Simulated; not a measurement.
Set up this calculation, as the native input.

| Quantity | Value |
| --- | --- |
| Task | relaxation of cell and atoms |
| Functional | PBE |
| Potentials or basis | built-in PAW |
| Cutoff | 420 eV (not typed: the program's choice for these potentials) |
| k mesh | 5 × 5 × 3 |
| Occupations | fermi-dirac, width 0.05 eV |
| Spin | no spin polarisation |

The system is Te3As2 (Kalgoorlieite).

```
Te As
1.0
     7.17865   -2.00995    0.00000
     7.17865    2.00995    0.00000
    -0.88117    0.00000    9.85970
Te As
6 4
Direct
  0.62560 0.62560 0.96450
  0.37440 0.37440 0.03550
  0.22230 0.22230 0.66100
  0.77770 0.77770 0.33900
  0.97110 0.97110 0.71320
  0.02890 0.02890 0.28680
  0.38670 0.38670 0.55940
  0.61330 0.61330 0.44060
  0.79740 0.79740 0.85920
  0.20260 0.20260 0.14080
```

One way to write it, as run:

input.yaml

```yaml
crystal:
  lattice:
    - [7.17865, -2.00995, 0.0]
    - [7.17865, 2.00995, 0.0]
    - [-0.8811692412, 0.0, 9.859702925]
  atoms:
    - { symbol: Te, position: [0.6256, 0.6256, 0.9645] }
    - { symbol: Te, position: [0.3744, 0.3744, 0.0355] }
    - { symbol: Te, position: [0.2223, 0.2223, 0.661] }
    - { symbol: Te, position: [0.7777, 0.7777, 0.339] }
    - { symbol: Te, position: [0.9711, 0.9711, 0.7132] }
    - { symbol: Te, position: [0.0289, 0.0289, 0.2868] }
    - { symbol: As, position: [0.3867, 0.3867, 0.5594] }
    - { symbol: As, position: [0.6133, 0.6133, 0.4406] }
    - { symbol: As, position: [0.7974, 0.7974, 0.8592] }
    - { symbol: As, position: [0.2026, 0.2026, 0.1408] }
hamiltonian:
  xc: pbe
  pseudopotentials: { kind: paw }
kpoints:
  mp_grid: { grid: [5, 5, 3] }
scf:
  occupations: { method: fermi_dirac, width: 0.05 }
output:
  forces: true
  stress: true
  eigenvalues: true
relax:
  f_tol: 0.01
  max_steps: 40
  cell: { stress_tol: 0.05 }
```

Potentials or basis: built-in PAW.

Launch:

```sh
$ dft run input.yaml --threads 4 --pin off --max-ram 11264MiB --backend cpu --events-out ev --progress --plain --runs-dir out
```

Results of the run:

```json
{"Relaxed volume": "30.67 Å³/atom", "Relaxed cell": "a = 7.753 Å, b = 7.753 Å, c = 10.132 Å, α = 95.73°, β = 95.73°, γ = 30.42°", "Space group after relaxing (to 0.05 Å)": "C2/m (No. 12)", "Energy gained by relaxing": "11.4 meV/atom", "Ionic steps": "7", "Pressure after relaxing": "0.0 GPa", "Largest force after relaxing": "0.007 eV/Å", "Band gap on the k mesh": "0.56 eV, indirect (least direct gap 0.59 eV)"}
```

Caveat: odd divisions of the mesh miss points on the zone boundary, where band edges often lie, so the gap on the mesh can be too wide; the plane-wave basis is chosen anew once the cell has moved, so the energies of steps on either side of that aren't comparable; spin-orbit coupling is left out, which moves the levels of the heavy elements.

Wall time 100 s on 4 threads of Arm Neoverse V1, on a shared host, peak memory 1.3 GiB.
